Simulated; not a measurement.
## KCd3: what symmetry allows forces and stress to be

```
K Cd
1.0
     0.15643    3.85208    3.85208
     3.85208    0.15643    3.85208
     3.85208    3.85208    0.15643
K Cd
1 3
Direct
  0.00000 0.00000 0.00000
  0.22390 0.22390 0.22390
  0.77610 0.77610 0.77610
  0.50000 0.50000 0.50000
```

All numbers below come from an electronic-structure code, DFT PBE, scalar-relativistic, plane waves, PAW.

Cutoff 420 eV; k points 9×9×9 on the computed 4-atom cell (Γ-centred); Gaussian smearing, width 0.10 eV; no spin polarisation.

This distorted cell has space group R-3m, with 12 operations.

**Question.** Without a calculation: in which directions can each atom feel a force?

**Answer.** A force must be left unchanged by every operation that keeps its atom in place, so it lies in the space that those operations leave fixed. Atoms that the group maps onto each other feel forces of one size.
| atom | site symmetry | operations at the site | equivalent to atom | allowed force (Cartesian) |
| --- | --- | --- | --- | --- |
| K1 | -3m | 12 | 1 | none |
| Cd2 | 3m | 6 | 2 | along (0.58, 0.58, 0.58) |
| Cd3 | 3m | 6 | 2 | along (0.58, 0.58, 0.58) |
| Cd4 | -3m | 12 | 4 | none |

That leaves 1 independent force component of 12. A relaxation in this cell that keeps the symmetry moves the atoms in these directions alone.

**Question.** And the stress tensor?

**Answer.** It must be invariant under the point group, which leaves 2 independent components: xx = yy, xx = zz, yy = zz, yz = xz, yz = xy, xz = xy.

**Question.** Do the computed values obey this?

**Answer.** Yes. Forces (eV/Å):
```
K1   0.000  0.000  0.000
Cd2  0.207  0.207  0.207
Cd3 -0.207 -0.207 -0.207
Cd4  0.000  0.000  0.000
```

Stress (GPa, compression positive, xx yy zz yz xz xy): 2.32 2.32 2.32 1.22 1.22 1.22. The program imposes the same operations on density, forces and stress, so this confirms the analysis and is no independent test of the calculation.

Cost: the PBE single point behind this (4 atoms in its input) took 32 s (wall time) on one thread (processor not recorded). Command: `dft run input.yaml --threads 1 --pin off --max-ram 1331MiB --backend cpu --events-out ev --progress --plain --runs-dir out`. The program was a development build.
